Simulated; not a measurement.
Write the native input for the program that does the following.

- Task: relaxation of cell and atoms
- Functional: revPBE
- Dispersion: D3(BJ)
- Potentials or basis: built-in PAW
- Cutoff: 420 eV (not typed: the program's choice for these potentials)
- k mesh: 7 × 7 × 4
- Occupations: fermi-dirac, width 0.05 eV
- Spin: no spin polarisation

BP:

```
P B
1.0
     3.18832    0.00000    0.00000
    -1.59416    2.76116    0.00000
     0.00000    0.00000    5.29007
P B
2 2
Direct
  0.33333 0.66667 0.37459
  0.66667 0.33333 0.87459
  0.33333 0.66667 0.00041
  0.66667 0.33333 0.50041
```

Measurements of this composition are mostly on another form, of space group No. 216.

The input as run:

input.yaml

```yaml
crystal:
  lattice:
    - [3.1883156361, 0.0, 0.0]
    - [-1.5941578181, 2.7611623362, 0.0]
    - [0.0, 0.0, 5.29007353]
  atoms:
    - { symbol: P, position: [0.3333333333, 0.6666666667, 0.37459266] }
    - { symbol: P, position: [0.6666666667, 0.3333333333, 0.87459266] }
    - { symbol: B, position: [0.3333333333, 0.6666666667, 0.00040734] }
    - { symbol: B, position: [0.6666666667, 0.3333333333, 0.50040734] }
hamiltonian:
  xc: revpbe
  pseudopotentials: { kind: paw }
  dispersion: d3bj
kpoints:
  mp_grid: { grid: [7, 7, 4] }
scf:
  occupations: { method: fermi_dirac, width: 0.05 }
output:
  forces: true
  stress: true
  eigenvalues: true
relax:
  f_tol: 0.01
  max_steps: 40
  cell: { stress_tol: 0.05 }
```

Potentials or basis: built-in PAW.

Launch:

```bash
$ dft run input.yaml --threads 2 --pin off --max-ram 5632MiB --backend cpu --events-out ev --progress --plain --runs-dir out
```

Results of the run:

The relaxed volume is 11.28 Å³/atom. The relaxed cell is a = 3.155 Å, b = 3.155 Å, c = 5.233 Å, α = 90.00°, β = 90.00°, γ = 120.00°. The space group after relaxing (to 0.05 Å) is P6_3mc (No. 186) and the energy gained by relaxing is 6.1 meV/atom. The ionic steps are 6, the pressure after relaxing is 0.0 GPa and the band gap on the k mesh is 1.19 eV, indirect (least direct gap 2.74 eV).

Caveat: odd divisions of the mesh miss points on the zone boundary, where band edges often lie, so the gap on the mesh can be too wide; the plane-wave basis is chosen anew once the cell has moved, so the energies of steps on either side of that aren't comparable; the PAW data sets come from PBE, with cores solved anew for the run's functional, which leaves a small shift of forces and pressure.

Wall time 6.3 s on 2 threads of Arm Neoverse V1, on a shared host, peak memory 0.31 GiB.
